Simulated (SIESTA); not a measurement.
Runs of SIESTA 5.4.2 on GaAs. Symmetry: P6_3mc, No. 186, hexagonal system. Conventional cell: a = 3.994 Å, b = 3.994 Å, c = 6.586 Å, α = 90.00°, β = 90.00°, γ = 120.00°. As (site symmetry 3m) has 4 Ga at 2.45 to 2.46 Å as nearest neighbours. Ga (site symmetry 3m) has 4 As at 2.45 to 2.46 Å as nearest neighbours. Measurements of this composition are mostly on another form, of space group No. 216.

| task | level | potentials or basis | gap on the mesh (eV) | pressure (GPa) | largest force (eV/Å) |
| --- | --- | --- | --- | --- | --- |
| band structure | LDA | PseudoDojo 0.4 standard (LDA files), DZP (energy shift 0.003 Ry; two zetas on semicore shells) | 0.31 | -1.7 | 0.03 |
| band structure | vdW-DF-cx | PseudoDojo 0.4 standard (PBE files), DZP (energy shift 0.003 Ry; two zetas on semicore shells) | 0.45 | (a) | 0.05 |
| band structure | BLYP | PseudoDojo 0.4 standard (PBE files), DZP (energy shift 0.003 Ry; two zetas on semicore shells) | 0.34 | 6.5 | (c) |
| band structure | PBEsol | PseudoDojo 0.4 standard (PBEsol files), DZP (energy shift 0.003 Ry; two zetas on semicore shells) | 0.46 | (d) | (b) |

Alike in all rows: no spin polarisation; cell as given; k mesh 8 × 8 × 4; smearing fermi-dirac 0.05 eV; grid cutoff 800 Ry; energy shift 0.003 Ry.

Q: Fill in the values left out.

A: (a) 1.8; (b) 0.04; (c) 0.06; (d) 0.5.

Caveats: the basis of atomic orbitals isn't converged, which shifts pressures, moduli and gaps; the potentials were made for another functional, which shifts forces and pressure (some runs).

A k mesh can miss the band edges, and the runs leave out spin-orbit coupling on As, Ga.

Wall time of the runs with 4 atoms in the input: LDA band structure, 96 s; PBEsol band structure, 1.8 min; BLYP band structure, 6.8 min; vdW-DF-cx band structure, 12 min. They ran on one thread of AMD EPYC 9R45 (Zen 5) or Intel Xeon at 2.5 GHz (Skylake/Cascade Lake). Launch command of the longest: `siesta GaAs.fdf > GaAs.out 2>&1`. Each time covers all that its run computed. The hosts were shared, so the times are rough.
